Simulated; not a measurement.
**SnS2: vacancy-rich cells**

The task, for SnS2: follow energy, volume and gap as vacancies are made.

Method: DFT PBE+D3(BJ), scalar-relativistic, plane waves, PAW.

2 further runs of the same task are left out: 2 set aside as unsound or not needed. Runs told in other sessions of the task aren't counted.

### 1 Starting point

The structure is hexagonal, space group P6_3mc (No. 186). The conventional cell has a = 3.668 Å, b = 3.668 Å, c = 11.653 Å, α = 90.00°, β = 90.00°, γ = 120.00°. Sn (site symmetry 3m) has 6 S at 2.58 Å in its first shell of neighbours. Around S (site symmetry 3m) lie 3 Sn at 2.58 Å.

As a file:

```cif
data_structure
_symmetry_space_group_name_H-M 'P 1'
_symmetry_Int_Tables_number 1
_cell_length_a 3.6684
_cell_length_b 3.6684
_cell_length_c 11.6527
_cell_angle_alpha 90.000
_cell_angle_beta 90.000
_cell_angle_gamma 120.000
_cell_volume 135.81
loop_
_atom_site_label
_atom_site_type_symbol
_atom_site_fract_x
_atom_site_fract_y
_atom_site_fract_z
_atom_site_occupancy
Sn1 Sn 0.33333 0.66667 0.62508 1
Sn2 Sn 0.66667 0.33333 0.12508 1
S1 S 0.66667 0.33333 0.75188 1
S2 S 0.33333 0.66667 0.25188 1
S3 S 0.00000 0.00000 0.99804 1
S4 S 0.00000 0.00000 0.49804 1
```

It goes back to an entry of the Materials Project, which need not be the stable form.

It is the result of an earlier relaxation at this level (volume 22.63 Å³/atom; gap on the mesh: 1.08 eV).

Reference energy of this cell: -15660.7946 eV (6 atoms, 12×12×4 mesh, zero smearing).

### 2 Next cell: 1 of 16 S atoms taken out at random

From a supercell with 16 S sites, 1 are emptied at random; the cell stays neutral and all atoms are shaken by 0.02 Å.

The cell holds 8 Sn, 15 S: a = 7.337 Å, b = 7.337 Å, c = 11.653 Å, α = 90.00°, β = 90.00°, γ = 120.00°.

### 3 Relaxing on a coarse mesh

Cell and atoms move without symmetry, on a coarse mesh with loose thresholds.

Contents of input.yaml:

```yaml
crystal:
  lattice:
    - [3.6684461721, -6.353935155, 0.0]
    - [3.6684461722, 6.353935155, 0.0]
    - [0.0, 0.0, 11.6526899376]
  atoms:
    - { symbol: Sn, position: [0.3327999952, 0.1658553544, 0.6258158809] }
    - { symbol: Sn, position: [0.8358122076, 0.1698152977, 0.6252017559] }
    - { symbol: Sn, position: [0.3313997879, 0.6692959658, 0.6270961443] }
    - { symbol: Sn, position: [0.8322881207, 0.6634830705, 0.621257167] }
    - { symbol: Sn, position: [0.6640974913, 0.335151686, 0.1267610088] }
    - { symbol: Sn, position: [0.1659607, 0.3334715243, 0.1264214838] }
    - { symbol: Sn, position: [0.6667051992, 0.8325033, 0.1269234472] }
    - { symbol: Sn, position: [0.1672875401, 0.8313711918, 0.1259100111] }
    - { symbol: S, position: [0.6614692971, 0.3265180789, 0.7526185324] }
    - { symbol: S, position: [0.1669113349, 0.3283277452, 0.751729374] }
    - { symbol: S, position: [0.6632993377, 0.8264390626, 0.7524945092] }
    - { symbol: S, position: [0.1681139576, 0.8358508048, 0.7505758858] }
    - { symbol: S, position: [0.3307290599, 0.1669691304, 0.2544608809] }
    - { symbol: S, position: [0.8372779493, 0.1660624653, 0.2527939817] }
    - { symbol: S, position: [0.3340694899, 0.6650744128, 0.2509492176] }
    - { symbol: S, position: [0.8327732958, 0.6699731399, 0.2518705036] }
    - { symbol: S, position: [0.0007690539, 0.4996049093, 0.9981687008] }
    - { symbol: S, position: [0.5017126628, 0.5023349191, 0.9955457235] }
    - { symbol: S, position: [0.4976364744, 0.9981841998, 0.996282688] }
    - { symbol: S, position: [0.9979814053, 0.9972765387, 0.4987774242] }
    - { symbol: S, position: [0.4944499982, 0.9986626267, 0.499192559] }
    - { symbol: S, position: [0.0026346382, 0.4990453594, 0.4987285561] }
    - { symbol: S, position: [0.5017076134, 0.4993103495, 0.4978864507] }
  symmetry: { detect: false }
basis:
  ecutwfc: 420
kpoints:
  mp_grid: { grid: [2, 2, 1], shift: [0.5, 0.5, 0.0] }
hamiltonian:
  xc: pbe
  dispersion: d3bj
scf:
  occupations: { method: gaussian, width: 0.1 }
  lower_state_search: "off"
output:
  forces: true
  stress: true
  eigenvalues: true
relax:
  adjacent_minimum: "off"
  f_tol: 0.04
  max_steps: 50
  cell: { stress_tol: 0.3 }
```

Launch:

```
$ dft run input.yaml --threads 4 --pin off --max-ram 9216MiB --backend cpu --events-out ev --progress --plain --runs-dir out
```

Output (excerpt; [...] marks lines left out):

```text
Warning: RAYON_NUM_THREADS=4 ignored (pool sized by the plan → 4); use --threads N
[...]
Pseudopotentials: kind: paw
Pseudopotential: Sn, paw, valence charge 14, recommended cutoff 420 eV (normal), Sn.paw
Pseudopotential: S, paw, valence charge 6, recommended cutoff 420 eV (normal), S.paw
Functional definition: PBE
[...]
Crystal: 23 atoms, lattice volume = 543.227 Å³
Basis set: ecut = 420 eV, 10611 PW (Γ), exchange–correlation on 100×100×160 points (8 copies of the dense FFT grid, shifted against one another)
Bands: 124, of which v1, the nominal top of the filled ones, is band 101 counted from 1 (100 counted from 0)
Symmetry: 1 space group operations
k-points: 2 of 4 (time reversal used)
[...]
relax step   7: F+E_penalty+E_count = -61739.31384365 eV  Δ(F+E_penalty+E_count) = -7.423e-2 eV  max|allowed force component| = 3.916e-1 eV/Å  Δτ_max = 0.1951 Å  P = -0.332 GPa  Ω = 546.909 Å³  energy of the carried Pulay correction = -9.100e-4 eV  (7 SCF iters, dr2 threshold 2.30e-6 eV, accepted)
relax step   8: F+E_penalty+E_count = -61739.40005870 eV  Δ(F+E_penalty+E_count) = -8.622e-2 eV  max|allowed force component| = 2.379e-1 eV/Å  Δτ_max = 0.1046 Å  P = -0.346 GPa  Ω = 548.114 Å³  energy of the carried Pulay correction = -1.207e-3 eV  (7 SCF iters, dr2 threshold 2.30e-6 eV, accepted)
relax step   9: F+E_penalty+E_count = -61739.43414554 eV  Δ(F+E_penalty+E_count) = -3.409e-2 eV  max|allowed force component| = 1.787e-1 eV/Å  Δτ_max = 0.0781 Å  P = -0.304 GPa  Ω = 548.225 Å³  energy of the carried Pulay correction = -1.234e-3 eV  (7 SCF iters, dr2 threshold 2.30e-6 eV, accepted)
```

### 4 The log goes on: 1 of 16 S atoms taken out at random

The log, continued:

```text
relax step  10: F+E_penalty+E_count = -61739.35912065 eV  Δ(F+E_penalty+E_count) = +7.502e-2 eV  max|allowed force component| = 5.174e-1 eV/Å  Δτ_max = 0.1643 Å  P = +0.164 GPa  Ω = 539.429 Å³  energy of the carried Pulay correction = +9.452e-4 eV  (8 SCF iters, dr2 threshold 2.00e-6 eV, rejected (line search))
relax step  11: F+E_penalty+E_count = -61739.45339129 eV  Δ(F+E_penalty+E_count) = -1.925e-2 eV  max|allowed force component| = 9.697e-2 eV/Å  Δτ_max = 0.0585 Å  P = -0.048 GPa  Ω = 544.293 Å³  energy of the carried Pulay correction = -2.641e-4 eV  (10 SCF iters, accepted)
relax step  12: F+E_penalty+E_count = -61739.45716858 eV  Δ(F+E_penalty+E_count) = -3.777e-3 eV  max|allowed force component| = 5.509e-2 eV/Å  Δτ_max = 0.0409 Å  P = +0.037 GPa  Ω = 542.604 Å³  energy of the carried Pulay correction = +1.544e-4 eV  (7 SCF iters, dr2 threshold 5.88e-7 eV, accepted)
relax step  13: F+E_penalty+E_count = -61739.45102759 eV  Δ(F+E_penalty+E_count) = +6.141e-3 eV  max|allowed force component| = 1.421e-1 eV/Å  Δτ_max = 0.0610 Å  P = +0.032 GPa  Ω = 542.951 Å³  energy of the carried Pulay correction = +6.838e-5 eV  (7 SCF iters, dr2 threshold 1.90e-7 eV, rejected (line search))
relax step  14: F+E_penalty+E_count = -61739.45868774 eV  Δ(F+E_penalty+E_count) = -1.519e-3 eV  max|allowed force component| = 1.802e-2 eV/Å  Δτ_max = 0.0173 Å  P = +0.010 GPa  Ω = 543.203 Å³  energy of the carried Pulay correction = +5.890e-6 eV  (9 SCF iters, accepted)
Initial wavefunctions: pseudopotential atomic-orbital guess (no wavefunctions were taken with the density)
iter 1 solved again at ethr=3.63e-7 eV; its pass at ethr=3.10e-3 eV (dr2=7.33e-4 eV) is discarded
SCF iter   1: F=—  HF=-61739.459503 eV  |F-HF|=—  |Δ(HF+E_count)|=         —  Δρ=2.81e-5  dr2=5.44e-7  ethr=3.63e-7  ⟨swp⟩=3.0  Hψ=1720  notcnv=0
eigensolver tolerance schedule: the retry pair's looser diagonalisation over-reported the residual by 1346.53 of it (diagonalisation noise at 0.19 of the residual, at the tolerance the schedule requests for it); recorded, not acted on — ethr = c·dr2/N_el stays at c = 1.0e-1
preconditioner: auto → Resta (q_TF=auto, 2.314 Å⁻¹)  ε∞=3.1  [insulator: Δε(μ)=0.836 eV  Ē_g=15.445 eV  σ=0.100 eV  W_gap=1.00  n_scr=110 (ndim 8)  ℏωp=22.6 eV  f_vac=0.037  D(μ)=0.00/eV (n_scr^D=0)  ε∞_Penn≈3.1]
SCF iter   2: F=—  HF=-61739.459267 eV  |F-HF|=—  |Δ(HF+E_count)|=   2.36e-4  Δρ=1.48e-5  dr2=1.53e-7  ethr=2.69e-10  ⟨swp⟩=3.5  Hψ=508  notcnv=0
SCF iter   3: F=—  HF=-61739.459268 eV  |F-HF|=—  |Δ(HF+E_count)|=   1.03e-6  Δρ=2.40e-6  dr2=1.47e-8  ethr=7.60e-11  ⟨swp⟩=2.0  Hψ=450  notcnv=0
SCF iter   4: F=-61739.459268 eV  HF=-61739.459268 eV  |F-HF|=1.51e-9  |Δ(HF+E_count)|=   1.08e-8  Δρ=5.20e-7  dr2=1.73e-9  ethr=4.10e-12  ⟨swp⟩=7.5  Hψ=998  notcnv=0
SCF 15 converged in 4 iterations: F = -61739.459268 eV  dr2 = 1.73e-9
relax step  15: F+E_penalty+E_count = -61739.45926843 eV  Δ(F+E_penalty+E_count) = -5.807e-4 eV  max|allowed force component| = 1.825e-2 eV/Å  Δτ_max = 0.0000 Å  P = +0.009 GPa  Ω = 543.203 Å³  stress off target by 2.58e-2 GPa  SCF on the basis re-selected at this cell (its energy is not comparable with the rows above)  (4 SCF iters)
basis re-selected at this cell: Δ(F+E_penalty+E_count) = -5.807e-4 eV, ΔP = -0.000 GPa vs the last step (what re-selecting the basis moved, of the pressure what is left beyond the Pulay correction that the steps carried, after the strain that the cell walked since its last selection, with what the two solves' SCF thresholds leave and, on support functions, any second-order correction that the steps lacked; it is no measure of the basis error at this ecutwfc). This SCF's stress stands 2.58e-2 GPa from its target on what of the cell is left free (relax.cell.stress_tol is 3.00e-1 GPa) and its largest allowed force component is 1.83e-2 eV/Å (relax.f_tol is 4.00e-2 eV/Å): within both
SCF converged after 4 iterations
Free energy (F): -61739.459268 eV
Harris-Foulkes:  -61739.459268 eV  (|F-HF|=1.51e-9)
Internal energy: -61739.459268 eV  (E = F + TS)
E sigma→0 (E₀):  -61739.459268 eV
Fermi energy:    7.108620 eV
--- Per-component energies (eV) ---
  E_band       = -1016.787239
  E_kinetic    = 3093.300863
  E_local      = -12565.085318  (includes V_loc(G=0)·N_el)
  E_nonlocal   = 184.952045
  E_hartree    = 6655.634369
  E_xc         = -4502.925157
  E_vxc        = -2064.468266  (∫ρ·V_xc dr)
  E_paw        = -42134.191714  (= ΣΔE_a)
  E_vpaw       = -2976.757258  (= ΣTr[D̂ρ^β])
  E_aug_tail   = 0.000021  (compensation charges beyond the density's cutoff)
  E_ewald      = -12463.889049
  E_disp       = -7.255327  (pairwise vdW)
  E_smearing   = -0.000000  (= −TS)
  E_closure    = -0.000000  (closes the sum)
  Σ components = -61739.459268   (vs F -61739.459268, Δ=0.00e0)
--- Forces (eV/Å), atoms counted from 1 ---
  atom   1  Sn     0.00472802    -0.00112975     0.00006584
  atom   2  Sn    -0.00572899    -0.00173921    -0.00189782
  atom   3  Sn    -0.00135063    -0.00482659    -0.00619121
  atom   4  Sn    -0.00441885     0.00064577     0.00562605
  atom   5  Sn     0.00286819    -0.00615969     0.00045318
  atom   6  Sn     0.01825269    -0.00778052     0.00148675
  atom   7  Sn    -0.01405039    -0.00131847    -0.00280070
  atom   8  Sn     0.00302976    -0.01071249     0.00487552
  atom   9  S      0.00309968     0.00138094    -0.00102054
  atom  10  S     -0.00270817     0.00208227     0.00160608
  atom  11  S      0.00593680    -0.00269675    -0.00514466
  atom  12  S     -0.00170710     0.00926561     0.00601430
  atom  13  S     -0.00909721     0.00006150    -0.00156271
  atom  14  S     -0.00491679     0.00341926     0.00990243
  atom  15  S     -0.00336176     0.01049483     0.00604413
  atom  16  S      0.01106231    -0.00353805     0.00214511
  atom  17  S     -0.00748635     0.00942955     0.00140662
  atom  18  S     -0.00445884     0.00125072    -0.00758314
  atom  19  S      0.00587664     0.00962845     0.00310610
  atom  20  S     -0.00092076     0.00173478    -0.00196537
  atom  21  S      0.00174666    -0.00651304    -0.00593575
  atom  22  S      0.00255109    -0.00339212    -0.00522140
  atom  23  S      0.00105361     0.00041544    -0.00340338
  max |Σ_I F_I| component: 5.43e-6 eV/Å
--- Stress (GPa, compression-positive) ---
        0.000125       0.000056      -0.003377
        0.000056       0.004718       0.007440
       -0.003377       0.007440       0.022722
  P = ⅓ Tr σ = 0.0092 GPa (0.092 kbar)
--- Band table (eV) ---
  k-point 0: bands = ["-14.9159", "-14.8667", "-14.8665", "-14.8642", "-14.8590", "-14.8547", "-14.8448", "-14.8282", "-14.8226", "-14.8147", "-14.8015", "-14.7942", "-14.7929", "-14.7919", "-14.7874", "-14.7803", "-14.7758", "-14.7754", "-14.7735", "-14.7605", "-14.7554", "-14.7539", "-14.7481", "-14.7465", "-14.7462", "-14.7352", "-14.7270", "-14.7239", "-14.7209", "-14.7200", "-14.6578", "-14.6372", "-14.5890", "-14.5811", "-14.5725", "-14.0333", "-14.0208", "-14.0098", "-14.0052", "-14.0008", "-7.0507", "-6.7691", "-6.4609", "-6.4042", "-6.2704", "-5.8661", "-5.5578", "-5.3393", "-5.3064", "-5.2180", "-5.1595", "-5.0911", "-5.0399", "-4.9486", "-4.7981", "-0.8936", "-0.6900", "-0.0557", "0.0264", "0.0404", "0.4826", "0.6720", "0.9243", "2.0214", "2.1809", "2.2794", "2.3239", "2.4330", "2.5790", "2.7535", "2.8171", "3.0145", "3.1294", "3.2574", "3.4214", "3.5235", "3.5605", "3.6221", "4.0101", "4.1760", "4.2808", "4.3626", "4.4745", "4.5185", "4.7536", "4.8531", "5.0413", "5.0952", "5.1486", "5.2019", "5.3016", "5.4038", "5.4209", "5.4929", "5.5077", "5.5890", "5.6689", "5.9423", "5.9614", "6.1515", "6.6905", "8.2262", "8.2821", "8.4661", "8.5751", "8.6102", "8.8858", "9.0360", "9.6220", "10.3435", "10.5557", "11.0842", "11.2218", "11.3994", "11.5325", "11.5579", "11.6100", "11.6652", "11.8086", "11.9040", "12.0463", "12.1203", "12.1375", "12.1611"]
  k-point 1: bands = ["-14.9210", "-14.8822", "-14.8765", "-14.8755", "-14.8738", "-14.8624", "-14.8254", "-14.8191", "-14.8173", "-14.8157", "-14.7989", "-14.7940", "-14.7922", "-14.7896", "-14.7863", "-14.7836", "-14.7777", "-14.7759", "-14.7710", "-14.7697", "-14.7629", "-14.7478", "-14.7427", "-14.7350", "-14.7332", "-14.7301", "-14.7284", "-14.7245", "-14.7181", "-14.7154", "-14.6590", "-14.6369", "-14.5884", "-14.5818", "-14.5728", "-14.0326", "-14.0203", "-14.0098", "-14.0053", "-14.0006", "-7.3504", "-7.0357", "-6.1125", "-5.8824", "-5.8072", "-5.7850", "-5.7521", "-5.5174", "-5.4795", "-5.3518", "-5.1655", "-5.1075", "-5.0437", "-4.9818", "-4.7619", "-0.6788", "-0.6767", "-0.5082", "-0.4008", "-0.2308", "0.1223", "0.6255", "1.2371", "1.7712", "1.8044", "1.9247", "2.1934", "2.2918", "2.4552", "3.2599", "3.2680", "3.4215", "3.4770", "3.5508", "3.6330", "3.6397", "3.7272", "3.9628", "4.0583", "4.1574", "4.3208", "4.3886", "4.5345", "4.8740", "4.8936", "5.1264", "5.1344", "5.2275", "5.3123", "5.3376", "5.3869", "5.4512", "5.5822", "5.6566", "5.6662", "5.7828", "5.8337", "5.8728", "6.0853", "6.1072", "6.2056", "7.5268", "7.9661", "8.1069", "8.2118", "8.5552", "8.5741", "8.9540", "9.4283", "10.1224", "10.3155", "10.6223", "10.6503", "10.7198", "11.0996", "11.3718", "11.4909", "11.5130", "11.6133", "11.6933", "11.7754", "11.8029", "11.9520", "12.0110"]
--- Relaxed structure (14 steps of the walk, 11 accepted, 1 SCFs on fresh bases) ---
  F+E_penalty+E_count = -61739.45926843 eV   max|allowed force component| = 1.825e-2 eV/Å   (the final SCF, on the basis selected at the relaxed cell)
  cell:  # Å, volume = 543.2030 Å³
    - [3.7495640867913096, -6.214814772720444, -0.05708097885313341]
    - [3.7497408209021743, 6.214916810147913, 0.05833849900843307]
    - [0.00199723422020412, 0.10583578172197461, 11.655904864900586]
  atoms:
    - { symbol: Sn, position: [0.3381475616225238, 0.16077051733903008, 0.6269416801086787] }
    - { symbol: Sn, position: [0.838660885939043, 0.15995286734248315, 0.6290261740071779] }
    - { symbol: Sn, position: [0.33907706640522217, 0.659489220052828, 0.6324167716113943] }
    - { symbol: Sn, position: [0.837649848526028, 0.6603164003872258, 0.6268624157966376] }
    - { symbol: Sn, position: [0.6634496967322199, 0.33505367799843827, 0.12055894199876473] }
    - { symbol: Sn, position: [0.17696241267773552, 0.36708711180654424, 0.1464586810052911] }
    - { symbol: Sn, position: [0.6318816122008112, 0.8218601975766696, 0.14658384528058285] }
    - { symbol: Sn, position: [0.1418996698762886, 0.8566667566242429, 0.06875281086499421] }
    - { symbol: S, position: [0.6716915246125077, 0.32662138573281235, 0.7543962453469842] }
    - { symbol: S, position: [0.17237735422703435, 0.3197545037431677, 0.7564511637227258] }
    - { symbol: S, position: [0.6785265908954626, 0.8260096951454666, 0.756469406556173] }
    - { symbol: S, position: [0.17228868943227738, 0.8260531928444355, 0.7571099155747049] }
    - { symbol: S, position: [0.3308730837047751, 0.16881434000814866, 0.24488999456288169] }
    - { symbol: S, position: [0.8315215747107181, 0.1674325769247111, 0.2546921349881836] }
    - { symbol: S, position: [0.2946499972992374, 0.70417367098036, 0.2463268305735984] }
    - { symbol: S, position: [0.8298168649830283, 0.6675937534673739, 0.24491280916098032] }
    - { symbol: S, position: [-0.006409718071924248, 0.45779026480763996, 0.9926515492505392] }
    - { symbol: S, position: [0.49119959776651545, 0.5081125054470776, 1.0015628452846725] }
    - { symbol: S, position: [0.5411581474449007, 1.0052531638345197, 0.9926952599630212] }
    - { symbol: S, position: [1.0035983626915972, 0.9950355987208174, 0.5009304716305955] }
    - { symbol: S, position: [0.5024953759287383, 0.9931220085651075, 0.5029388844516112] }
    - { symbol: S, position: [0.005472173969468048, 0.49599834682575766, 0.5029287872315126] }
    - { symbol: S, position: [0.5008982368257944, 0.4976193767251419, 0.5009042675282981] }
```

It took 89 s on 4 threads of Intel Xeon Platinum 8259CL at 2.50GHz (Skylake/Cascade Lake), shared host; peak memory 1.1 GiB.

The steps of the relaxation:

| step | energy from step 1 (eV/cell) | largest force component (eV/Å) | pressure (GPa) | volume (Å³) |
| --- | --- | --- | --- | --- |
| 1 | 0.0000 | 0.5768 | 0.06 | 543.23 |
| 2x | 0.1188 | 0.6960 | 0.09 | 525.79 |
| 3 | -0.1672 | 0.2495 | -0.22 | 541.06 |
| 4 | -0.2257 | 0.2303 | 0.11 | 538.76 |
| 5 | -0.2563 | 0.2002 | 0.00 | 539.77 |
| 6 | -0.3661 | 0.3581 | -0.21 | 542.66 |
| 7 | -0.4403 | 0.3916 | -0.33 | 546.91 |
| 8 | -0.5265 | 0.2379 | -0.35 | 548.11 |
| 9 | -0.5606 | 0.1787 | -0.30 | 548.22 |
| 10x | -0.4856 | 0.5174 | 0.16 | 539.43 |
| 11 | -0.5799 | 0.0970 | -0.05 | 544.29 |
| 12 | -0.5836 | 0.0551 | 0.04 | 542.60 |
| 13x | -0.5775 | 0.1421 | 0.03 | 542.95 |
| 14 | -0.5852 | 0.0180 | 0.01 | 543.20 |
| 15 | -0.5857 | 0.0183 | 0.01 | 543.20 |

Step 1 is the start. Step 15 repeats the geometry before on a plane-wave basis chosen anew for that cell, so the energy can jump there without any move; the table keeps such jumps. 3 steps were tried and not accepted (2, 10, 13; marked x where the table lists them).

| input's cell | before | after | change |
| --- | --- | --- | --- |
| a (Å) | 7.337 | 7.259 | -1.1 % |
| b (Å) | 7.337 | 7.259 | -1.1 % |
| c (Å) | 11.653 | 11.656 | +0.0 % |
| α (°) | 90.00 | 89.09 | -0.91° |
| β (°) | 90.00 | 90.89 | +0.89° |
| γ (°) | 120.00 | 117.79 | -2.21° |
| volume (Å³/atom) | 23.62 | 23.62 | -0.0 % |

The atom that moved most is Sn8, by 0.73 Å, apart from the change of the cell.

(Continued in part 2 of 4.)
